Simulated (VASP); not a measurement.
**CdTe (strained database structure): a PBE single-point calculation in VASP**

INCAR

```
LASPH = .TRUE.
LREAL = .FALSE.
NBANDS = 26
IBRION = -1
LCHARG = .FALSE.
NELM = 120
EDIFF = 1E-7
ISIF = 2
PREC = Accurate
LWAVE = .FALSE.
NSW = 0
ENCUT = 520
ISMEAR = -1
GGA = PE
SIGMA = 0.02
```

KPOINTS

```
KPOINTS created by Atomic Simulation Environment
0
Gamma
6 6 4
0 0 0
```

KPOINTS_OPT

```
special points
9
Reciprocal
0.0000000000 0.0000000000 0.0000000000 1
0.5000000000 -0.5000000000 0.0000000000 1
0.6666133910 -0.3333866090 0.0000000000 1
0.3333866090 0.3333866090 0.0000000000 1
0.0000000000 0.0000000000 -0.5000000000 1
0.3333866090 0.3333866090 -0.5000000000 1
0.6666133910 -0.3333866090 -0.5000000000 1
0.5000000000 -0.5000000000 -0.5000000000 1
0.5000000000 0.0000000000 0.0000000000 1
```

POSCAR

```
Cd Te
 1.0000000000000000
     2.3641953011000001   -4.0935980546000001    0.0000000000000000
     2.3641953011000001    4.0935980546000001    0.0000000000000000
     0.0000000000000000    0.0000000000000000    7.4762940998999996
 Cd  Te
   2   2
Cartesian
  2.3641953011000001 -2.7293476933036733  7.4517728242705328
  2.3641953011000001  2.7293476933036733  3.7136257743205339
  2.3641953011000001  2.7285196485830383  6.5662786130419661
  2.3641953011000001 -2.7285196485830383  2.8281315630919655
```

VASP ran with the recommended PBE PAW datasets (36 valence electrons in the cell).

Command

```
mpirun -np 1 vasp_std
```

From OUTCAR

```
k-points           NKPTS =     39   k-points in BZ     NKDIM =     39   number of bands    NBANDS=     26

   NELECT =      36.0000    total number of electrons

   dimension x,y,z NGX =    36 NGY =   36 NGZ =   56
   dimension x,y,z NGXF=    72 NGYF=   72 NGZF=  112

  energy-cutoff  :      520.00
  volume of cell :      144.71
      direct lattice vectors                 reciprocal lattice vectors
     2.364195301 -4.093598055  0.000000000     0.211488450 -0.122141938  0.000000000
     2.364195301  4.093598055  0.000000000     0.211488450  0.122141938  0.000000000
     0.000000000  0.000000000  7.476294100     0.000000000  0.000000000  0.133756108

 k-points in reciprocal lattice and weights: KPOINTS created by Atomic Simulation Env
   0.00000000  0.00000000  0.00000000       0.007
   0.16666667  0.00000000  0.00000000       0.028
   0.33333333  0.00000000  0.00000000       0.028
   0.50000000  0.00000000  0.00000000       0.014
   0.16666667  0.16666667  0.00000000       0.014
   0.33333333  0.16666667  0.00000000       0.028
   0.50000000  0.16666667  0.00000000       0.028
  -0.33333333  0.16666667  0.00000000       0.028
   ...

 E-fermi :   2.1603

 k-point     1 :       0.0000    0.0000    0.0000
  band No.  band energies     occupation
      1      -9.0299      2.00000
      2      -8.6677      2.00000
      3      -6.2775      2.00000
      4      -6.2763      2.00000
      5      -6.2763      2.00000
      6      -6.2377      2.00000
      7      -6.2377      2.00000
      8      -6.0833      2.00000
      9      -6.0833      2.00000
     10      -6.0512      2.00000
     11      -6.0512      2.00000
     12      -5.7181      2.00000
     13      -2.2067      2.00000
     14       1.0155      2.00000
     15       1.0171      2.00000
     16       1.7805      2.00000
     17       1.7814      2.00000
     18       1.8648      2.00000
     19       2.4549      0.00000
     20       3.1588      0.00000
     21       6.2850      0.00000
     22       6.2875      0.00000
     23       6.8615      0.00000
     24       7.4530      0.00000
     25       7.4534      0.00000
     26       9.0469      0.00000

 k-point     2 :       0.1667    0.0000    0.0000
  band No.  band energies     occupation
      1      -8.9543      2.00000
      2      -8.6383      2.00000
      3      -6.2653      2.00000
      4      -6.2607      2.00000
      5      -6.2217      2.00000
      6      -6.2172      2.00000
      7      -6.2109      2.00000
      8      -6.0900      2.00000
      9      -6.0836      2.00000
     10      -6.0608      2.00000
     11      -6.0483      2.00000
     12      -5.6765      2.00000
     13      -2.1056      2.00000
     14       0.0458      2.00000
     15       0.4038      2.00000
     16       0.7283      2.00000
     17       1.6043      2.00000
     18       1.6413      2.00000
     19       3.6663      0.00000
     20       4.0627      0.00000
     21       5.9953      0.00000
     22       6.6426      0.00000
     23       6.9262      0.00000
     24       7.4837      0.00000
     25       8.0893      0.00000
     26       8.3697      0.00000

 k-point     3 :       0.3333    0.0000    0.0000
  band No.  band energies     occupation
      1      -8.7913      2.00000
      2      -8.5913      2.00000
      3      -6.2412      2.00000
      4      -6.2343      2.00000
      5      -6.1770      2.00000
      6      -6.1763      2.00000
      7      -6.1112      2.00000
      8      -6.0857      2.00000
      9      -6.0761      2.00000
     10      -6.0426      2.00000
     11      -5.9992      2.00000
     12      -5.5995      2.00000
     13      -2.0833      2.00000
     14      -1.0697      2.00000
     15      -0.6568      2.00000
     16       0.2656      2.00000
     17       1.0468      2.00000
     18       1.2610      2.00000
     19       4.2222      0.00000
     20       4.4283      0.00000
     21       6.2737      0.00000
     22       6.9647      0.00000
     23       7.0299      0.00000
     24       8.3555      0.00000
     25       8.7489      0.00000
     26       8.8068      0.00000

 k-point     4 :       0.5000    0.0000    0.0000
  band No.  band energies     occupation
      1      -8.6953      2.00000
      2      -8.5829      2.00000
      3      -6.2315      2.00000
      4      -6.2242      2.00000
      5      -6.1579      2.00000
      6      -6.1518      2.00000
      7      -6.1199      2.00000
      8      -6.0890      2.00000
      9      -6.0674      2.00000
     10      -6.0391      2.00000
     11      -5.7915      2.00000
     12      -5.6255      2.00000
     13      -2.2264      2.00000
     14      -1.6918      2.00000
     15      -0.5925      2.00000
     16       0.0682      2.00000
     17       0.6018      2.00000
     18       1.1009      2.00000
     19       4.1650      0.00000
     20       4.4788      0.00000
     21       6.0921      0.00000
     22       7.0563      0.00000
     23       7.5277      0.00000
     24       8.2017      0.00000
     25       9.1975      0.00000
     26      10.2004      0.00000

 k-point     5 :       0.1667    0.1667    0.0000
  band No.  band energies     occupation
      1      -8.8344      2.00000
      2      -8.6010      2.00000
      3      -6.2430      2.00000
      4      -6.2423      2.00000
      5      -6.1923      2.00000
      6      -6.1879      2.00000
      7      -6.1012      2.00000
      8      -6.0862      2.00000
      9      -6.0837      2.00000
     10      -6.0700      2.00000
     11      -6.0338      2.00000
     12      -5.6121      2.00000
     13      -2.0296      2.00000
     14      -0.6846      2.00000
     15      -0.4995      2.00000
     16       0.1674      2.00000
     17       1.1351      2.00000
     18       1.2541      2.00000
     19       4.5248      0.00000
     20       4.8639      0.00000
     21       6.0577      0.00000
     22       6.4189      0.00000
     23       7.2595      0.00000
     24       7.3823      0.00000
     25       8.5676      0.00000
     26       8.8991      0.00000

 k-point     6 :       0.3333    0.1667    0.0000
  band No.  band energies     occupation
      1      -8.6962      2.00000
      2      -8.5834      2.00000
      3      -6.2308      2.00000
      4      -6.2183      2.00000
      5      -6.1672      2.00000
      6      -6.1585      2.00000
      7      -6.1043      2.00000
      8      -6.0852      2.00000
      9      -6.0747      2.00000
     10      -6.0474      2.00000
     11      -5.8254      2.00000
     12      -5.5871      2.00000
     13      -2.1148      2.00000
     14      -1.5618      2.00000
     15      -0.5925      2.00000
     16      -0.2660      2.00000
     17       0.6425      2.00000
     18       0.6928      2.00000
     19       5.0027      0.00000
     20       5.1464      0.00000
     21       5.8367      0.00000
     22       7.1466      0.00000
     23       7.2699      0.00000
     24       8.4576      0.00000
     25       8.7276      0.00000
     26       9.0265      0.00000

 k-point     7 :       0.5000    0.1667    0.0000
  band No.  band energies     occupation
      1      -8.6961      2.00000
      2      -8.5833      2.00000
      3      -6.2308      2.00000
      4      -6.2183      2.00000
      5      -6.1672      2.00000
      6      -6.1585      2.00000
      7      -6.1043      2.00000
      8      -6.0852      2.00000
      9      -6.0747      2.00000
     10      -6.0475      2.00000
     11      -5.8253      2.00000
     12      -5.5870      2.00000
     13      -2.1148      2.00000
     14      -1.5619      2.00000
     15      -0.5924      2.00000
     16      -0.2660      2.00000
     17       0.6427      2.00000
     18       0.6928      2.00000
     19       5.0018      0.00000
     20       5.1463      0.00000
     21       5.8364      0.00000
     22       7.1453      0.00000
     23       7.2686      0.00000
     24       8.4567      0.00000
     25       8.7245      0.00000
     26       9.0273      0.00000

 k-point     8 :      -0.3333    0.1667    0.0000
  band No.  band energies     occupation
      1      -8.8343      2.00000
      2      -8.6009      2.00000
      3      -6.2430      2.00000
      4      -6.2423      2.00000
      5      -6.1923      2.00000
      6      -6.1879      2.00000
      7      -6.1014      2.00000
      8      -6.0862      2.00000
      9      -6.0837      2.00000
     10      -6.0700      2.00000
     11      -6.0337      2.00000
     12      -5.6120      2.00000
     13      -2.0294      2.00000
     14      -0.6848      2.00000
     15      -0.4995      2.00000
     16       0.1675      2.00000
     17       1.1347      2.00000
     18       1.2545      2.00000
     19       4.5235      0.00000
     20       4.8621      0.00000
     21       6.0563      0.00000
     22       6.4186      0.00000
     23       7.2588      0.00000
     24       7.3793      0.00000
     25       8.5678      0.00000
     26       8.9003      0.00000

 ...

  Total       -0.2269210     -0.2194370      0.9957645      0.0000000      0.0000000      0.0000000
  in kB       -2.5123509     -2.4294926     11.0245860      0.0000000      0.0000000      0.0000000
  external PRESSURE =       2.0275808 kB  Pullay stress =       0.0000000 kB

 POSITION                                       TOTAL-FORCE (eV/Angst)
 -----------------------------------------------------------------------------------
      2.36420     -2.72935      7.45177         0.000000      0.000184     -0.001532
      2.36420      2.72935      3.71363         0.000000     -0.000184     -0.001532
      2.36420      2.72852      6.56628         0.000000     -0.000171      0.001532
      2.36420     -2.72852      2.82813         0.000000      0.000171      0.001532
 -----------------------------------------------------------------------------------
    total drift:                               -0.000000     -0.000000     -0.000221

  FREE ENERGIE OF THE ION-ELECTRON SYSTEM (eV)
  ---------------------------------------------------
  free  energy   TOTEN  =        -9.5899372302 eV

  energy  without entropy=       -9.5899372267  energy(sigma->0) =       -9.58993723
```

* gap between bands v and c: 0.59 eV
* least direct gap: 0.59 eV
* pressure: 0.2 GPa

Band v is the last that the valence electrons fill when counted band by band, and c is the next.

The run took about 2.1 min on one core of a shared host (Intel Xeon Platinum 8488C) and held 0.4 GiB at most.
